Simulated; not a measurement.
**VIr on a mismatched substrate**

The calculation used an electronic-structure code, DFT PBE, scalar-relativistic, plane waves, PAW. Run with 420 eV cutoff, 16×16×12 k-mesh, Gaussian smearing of 0.10 eV, no spin polarisation.

Starting point, cell and atoms relaxed:

```xyz
2
Lattice="2.7522 0.0000 0.0000 0.0000 2.7522 0.0000 0.0000 0.0000 3.6674" Properties=species:S:1:pos:R:3 pbc="T T T"
V     1.3761    1.3761    1.8337
Ir    0.0000    0.0000    0.0000
```

The a-b plane is strained alike in both directions, as on a substrate, while c and the atoms relax within the symmetry that the strain leaves. Stress is positive in compression; energies are free energies at the smearing used, per atom. In a metal the modulus and the response of c depend on the k mesh and the smearing, and in simple metals such as Al they can be off by tens of per cent.

Spin–orbit coupling is left out, which can shift energies with elements as heavy as these.

```
strain (%) c (Å)  σ in plane (GPa)  ΔE (meV/atom)
      -4.5  3.8537             20.46          72.38
      -3.0  3.7937             12.23          29.90
      -1.5  3.7312              5.54           7.18
      +0.0  3.6674              0.01           0.00
      +1.5  3.6179             -6.27           8.07
      +3.0  3.5712            -11.93          32.04
      +4.5  3.5238            -16.67          69.47
```

Q: Get the biaxial modulus twice, from the stresses and from the energies of the innermost pair.

A: From stress: M = −Δσ/Δε = (5.54 − (-6.27)) / 0.030 = 394 GPa. Two in-plane directions each store σε/2, so the energy density is Mε²: M = (mean ΔE)/(V ε²) = 7.62 meV / (13.890 Å³ × 0.015²) × 0.16022 GPa Å³/meV = 391 GPa. The two agree.

Q: How well does Mε², with M from the stresses, predict the outermost points?

A: 69.1 meV predicted against 72.4 computed at -4.5 %; 69.1 meV predicted against 69.5 computed at +4.5 %. The departures hold terms beyond second order and the noise of the energies.

Q: How does c respond, and up to what thickness can a film with 1 % or 2 % misfit stay coherent on a thick substrate?

A: c answers with ε_c = −1.03 ε. In an isotropic solid that ratio is 2ν/(1 − ν), so ν = r/(2 + r) = 0.34. A film of thickness h stores Mε²h per area, 39.4 mJ/m² per nm at 1 %. The Matthews–Blakeslee balance for pure edge misfit dislocations, h = b/(8πf(1 + ν)) × (ln(h/b) + 1), with b taken as the in-plane vector a = 2.75 Å, solved by iteration, gives 2.7 nm at f = 1 % and 0.9 nm at 2 %. This is an isotropic estimate in which the moduli cancel; the real Burgers vector, glide system, anisotropy and slow kinetics can shift it by a factor of a few, mostly upward.

Wall times with 2 atoms in the input, where recorded: PBE single point, 8.6 s; PBE cell relaxation (6 runs), 51 to 56 s each. They ran on one thread (processor not recorded). Launch command: `dft run input.yaml --threads 1 --pin off --max-ram 1331MiB --backend cpu --events-out ev --progress --plain --runs-dir out`. The times give a sense of scale, and aren't a controlled comparison. The program was a development build.
